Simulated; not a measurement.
Rb2Te:

```
Te Rb
1.0
     0.00000    4.28110    4.28110
     4.28110    0.00000    4.28110
     4.28110    4.28110    0.00000
Te Rb
1 2
Direct
  0.00000 0.00000 0.00000
  0.75000 0.75000 0.75000
  0.25000 0.25000 0.25000
```

The cell comes from a database or a generator and needn't be the stable form of this composition.

| Property | Result |
| --- | --- |
| Program | unnamed code |
| Task | single point |
| Functional | PBE |
| Potentials or basis | built-in PAW |
| Cutoff | 420 eV (not typed: the program's choice for these potentials) |
| k mesh | 6 × 6 × 6 |
| Occupations | fermi-dirac, width 0.05 eV |
| Spin | no spin polarisation |

On this cell: pressure 0.2 GPa; largest force zero by symmetry; band gap on the k mesh 1.91 eV, indirect (least direct gap 2.11 eV).

The same run follows on a disturbed copy (atoms moved at random, drawn with an rms of 0.05 Å):

```xyz
3
Lattice="0.0000 4.2811 4.2811 4.2811 0.0000 4.2811 4.2811 4.2811 0.0000" Properties=species:S:1:pos:R:3 pbc="T T T"
Te   -0.0117    0.0019   -0.0533
Rb    6.4229    6.3673    6.4186
Rb    2.1597    2.1274    2.1647
```

Task: What does the disturbed cell give?

Result: The energy moves by +2.0 meV/atom; pressure 0.2 GPa; largest force 0.130 eV/Å; band gap on the k mesh 1.90 eV, indirect (least direct gap 2.10 eV).

Forces in eV/Å, atoms in the order of the input:
```
Te   0.034 -0.064  0.108
Rb   0.001  0.061 -0.032
Rb  -0.035  0.004 -0.076
```

Caveats: spin-orbit coupling is left out, which moves the levels of the heavy elements.

A k mesh can miss the band edges.

Run times: of two timed runs behind this (PBE single point; inputs of 3 atoms), the shorter needed 0.94 s of wall time and the longer 6.8 s, on 2 threads of Intel Xeon 6975P-C (Granite Rapids). Launch command: `dft run input.yaml --threads 2 --pin off --max-ram 5120MiB --backend cpu --events-out ev --progress --plain --runs-dir out`. The hosts were shared, and the program was a development build.
